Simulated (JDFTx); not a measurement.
Wanted: the native input for a JDFTx 1.7.0 (patched build) run.

```yaml
Task: single point
Functional: PBE
Potentials_or_basis: PseudoDojo-SR-PBE-0.5-standard
Cutoff: 1061 eV
Density_cutoff: 8490 eV
k_mesh: 7 × 7 × 4
Occupations: fermi-dirac, width 0.05 eV
Spin: no spin polarisation
Bands: 41
Density_cutoff_over_wavefunction_cutoff: 8
Max_SCF_steps: 100
SCF_threshold_on_the_energy: 1e-09 Ha
Solver_of_the_electrons: scf
Further_solve_for_the_empty_bands: yes
```

The system is ZrGeS.

```
CELL_PARAMETERS angstrom
3.62600 0.00000 0.00000
0.00000 3.62600 0.00000
0.00000 0.00000 8.01900
ATOMIC_POSITIONS crystal
Zr 0.49996 0.00128 0.71925
Zr 0.00004 0.49571 0.27346
Ge 0.49761 0.49627 0.99653
Ge 0.99691 0.01601 0.00272
S 0.50367 0.00390 0.38366
S 0.00351 0.49092 0.62481
```

The cell isn't the ideal one: atoms moved at random, drawn with an rms of 0.05 Å.

One way to write it, as run:

ZrGeS.in

```
lattice \
    6.8521469279     0.0000000000     0.0000000000 \
    0.0000000000     6.8521469279     0.0000000000 \
    0.0000000000     0.0000000000    15.1537137934
coords-type Lattice
ion Zr     0.4999650000     0.0012790000     0.7192460000 1
ion Zr     0.0000410000     0.4957060000     0.2734580000 1
ion Ge     0.4976120000     0.4962680000    -0.0034720000 1
ion Ge    -0.0030850000     0.0160060000     0.0027200000 1
ion S      0.5036660000     0.0039030000     0.3836590000 1
ion S      0.0035090000     0.4909230000     0.6248050000 1

ion-species pseudo/Zr.upf
ion-species pseudo/Ge.upf
ion-species pseudo/S.upf
elec-cutoff 39 312
elec-ex-corr gga-PBE
kpoint-folding 7 7 4
elec-smearing Fermi 0.0018374661
elec-n-bands 41
electronic-SCF nIterations 100 energyDiffThreshold 1e-09
electronic-minimize nIterations 30 energyDiffThreshold 1e-7
converge-empty-states yes
forces-output-coords Cartesian

dump-name run.$VAR
dump End Ecomponents EigStats BandEigs Kpoints Forces Stress ElecDensity Dtot KEdensity
```

Potentials or basis: PseudoDojo-SR-PBE-0.5-standard.

Launch:

```sh
$ jdftx -c 1 -i ZrGeS.in -o ZrGeS.out
```

Results of the run:

```json
{"Pressure": "3.1 GPa", "Largest force": "0.712 eV/Å", "Band gap on the k mesh": "none (metal or under the smearing width)", "Loewdin charges": "Zr +0.52, +0.53; Ge -0.14; S -0.28, -0.27 e"}
```

Caveat: the empty levels aren't tightly converged.

Wall time 14 min on 1 thread of AMD EPYC 9R45 96-Core Processor (Zen 5), with other jobs on the host, peak memory 2 GiB.
